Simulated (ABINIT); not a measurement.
## InP: band structure with PBEsol

Crystal: InP.

```xyz
4
Lattice="4.1681 0.0000 0.0000 -2.0841 3.6097 0.0000 0.0000 0.0000 6.8400" Properties=species:S:1:pos:R:3 pbc="T T T"
In    0.0000    2.4065    0.0013
In    2.0841    1.2032    3.4213
P     0.0000    2.4065    2.5637
P     2.0841    1.2032    5.9837
```

Measurements of this composition are mostly on another form, of space group No. 216.

```
Program                                         : ABINIT 10.8.3 (patched build)
Task                                            : band structure
Functional                                      : PBEsol
Potentials or basis                             : JTH PAW PBE v2.0
Cutoff                                          : 544 eV
k mesh                                          : 7 × 7 × 4
Occupations                                     : fermi-dirac, width 0.05 eV
Spin                                            : no spin polarisation
Fine-grid cutoff                                : 1088.46 eV
Exchange and correlation inside the PAW spheres : full angular mesh (pawxcdev 0, this build's default; the released program takes 1)
```

```json
{
 "Band gap on the k mesh": "0.54 eV, direct",
 "Valence electrons inside the program's atomic spheres": "In 11.22, 11.24; P 1.58, 1.55"
}
```

Forces on the atoms (eV/Å):
```
In   0.000  0.000 -0.003
In   0.000  0.000 -0.003
P    0.000  0.000  0.003
P    0.000  0.000  0.003
```

Levels at the corners of the path, in eV from the valence-band top:
```
point  band 15  band 16  band 17  band 18  band 19  band 20  band 21  band 22
    Γ    -1.02    -0.11     0.00     0.00     0.54     1.09     3.87     3.87
    M    -3.48    -2.32    -1.96    -1.00     1.74     2.42     3.58     4.69
    K    -3.88    -2.55    -2.55    -2.31     2.50     4.18     4.18     6.16
    Γ    -1.02    -0.11     0.00     0.00     0.54     1.09     3.87     3.87
    A    -0.56    -0.56    -0.56    -0.56     1.66     1.66     4.47     4.47
    L    -1.81    -1.81    -1.75    -1.75     1.65     1.65     3.21     3.21
    H    -3.23    -3.23    -1.45    -1.45     2.42     2.42     4.56     4.56
    A    -0.56    -0.56    -0.56    -0.56     1.66     1.66     4.47     4.47
```

Wall time 2.8 min on 1 thread of Arm Neoverse V1 (shared host), peak memory 0.2 GiB.

Caveat: the PAW data sets were made with another functional, which shifts forces and pressure a little; spin-orbit coupling is left out, which moves the levels of the heavy elements. Expect the measured gap to be larger: semilocal functionals such as PBEsol lack the derivative discontinuity.
